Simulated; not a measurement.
# LaF₃

Method: r²SCAN, scalar-relativistic; no spin polarisation; PAW, 500 eV, 8×8×8 k-mesh, Gaussian smearing of 0.05 eV. The datasets are the program's generated set soft_2.

Space group I4/mmm (No. 139). a = 3.848 Å, b = 3.848 Å, c = 6.634 Å, α = 90.00°, β = 90.00°, γ = 90.00°
```
atom  site  symmetry       x       y       z
  La    2a     4/mmm  0.0000  0.0000  0.0000
   F    4d      -4m2  0.5000  0.0000  0.2500
   F    2b     4/mmm  0.5000  0.5000  0.0000
```

The chain of runs began from a cell from COD that may be a prediction, expanded in volume.

The cell above was scaled in volume, and shape and atoms were relaxed at each volume within its symmetry. Energies are counted from the cell above.

The cell is relaxed to zero pressure at this level.

```csv
V (Å³/atom),ΔE (meV/atom),P (GPa),gap on the mesh (eV)
11.79,9.3,6.3,6.11
12.04,2.2,3.0,5.98
12.28,0.0,0.0,5.85
12.53,2.1,-2.6,5.72
12.77,7.9,-5.0,5.59
13.14,23.1,-8.1,5.40
```

Task: What do the points give for the equilibrium volume, the bulk modulus and its pressure derivative (third-order Birch–Murnaghan)?

Result: V0 = 12.28 Å³/atom, B0 = 140 GPa, B0′ = 4.6.

B0·V0 = 139.7 GPa × 12.28 Å³ = 10.71 eV/atom sets the scale: near the minimum ΔE ≈ ½ B0 V0 x², with x = V/V0 − 1, and a pressure of 1.4 GPa squeezes the volume by about 1 %. At the ends of the curve: x = −4.0 % predicts 8.6 meV/atom and the run gives 9.3; x = +7.0 % predicts 26.2 meV/atom and the run gives 23.1. The curve is steeper than the parabola on the compressed side and flatter on the expanded side: the bulk modulus rises with pressure.

Kohn–Sham gaps of semilocal functionals lie under measured ones, often by a third or more. For elements this heavy, spin–orbit coupling would shift levels and gaps; it isn't included here.

Wall times with 4 atoms in the input, where recorded: r2SCAN fixed-volume relaxation (5 runs), 8.2 to 15 s each; r2SCAN single point, 30 s. They ran on 2 threads of Intel Xeon Platinum 8259CL (Skylake/Cascade Lake). Launch command: `dft run input.yaml --threads 2 --pin off --max-ram 3072MiB --backend cpu --events-out ev --progress --plain --runs-dir out`. The times give a sense of scale, and aren't a controlled comparison. The hosts were shared, and the program was a development build.
